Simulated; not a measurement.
CaF2: the effect of functional

The system is CaF2.

```xyz
3
Lattice="3.6989 0.0000 0.0000 0.0000 3.6989 0.0000 0.0000 0.0000 2.9820" Properties=species:S:1:pos:R:3 pbc="T T T"
Ca    0.0000    0.0000    1.4910
F     1.8494    0.0000    0.0000
F     0.0000    1.8494    0.0000
```

The cell comes from a database or a generator and needn't be the stable form of this composition.

The cell isn't the ideal one: volume scaled by 0.96.

Alike in all runs:

```yaml
Program: an electronic-structure code
Task: single point
Potentials_or_basis: all-electron LAPW, scalar-relativistic
Basis_error_allowed: 0.002 eV/atom
k_mesh: 7 × 7 × 9
Occupations: fermi-dirac, width 0.05 eV
Spin: no spin polarisation
```

| functional | cutoff | gap on the mesh (eV) | pressure (GPa) |
| --- | --- | --- | --- |
| LDA | 237 eV (chosen from the basis error) | 4.96 | -5.4 |
| PBEsol | 238 eV (chosen from the basis error) | 5.10 | -0.9 |
| r2SCAN | 238 eV (chosen from the basis error) | ? | ? |

**Question.** What does the run with functional r2SCAN give?

**Answer.** gap on the mesh 5.87 eV; pressure -0.2 GPa.

Caveats: an odd mesh through Γ misses points on the zone boundary, where band edges often lie.

Wall-clock times with 3 atoms in the input: LDA single point, 5.3 s; PBEsol single point, 5.5 s; r2SCAN single point, 6.8 s. They ran on 2 threads of Arm Neoverse V1. This isn't a like-for-like benchmark. The hosts were shared, and the program was a development build.
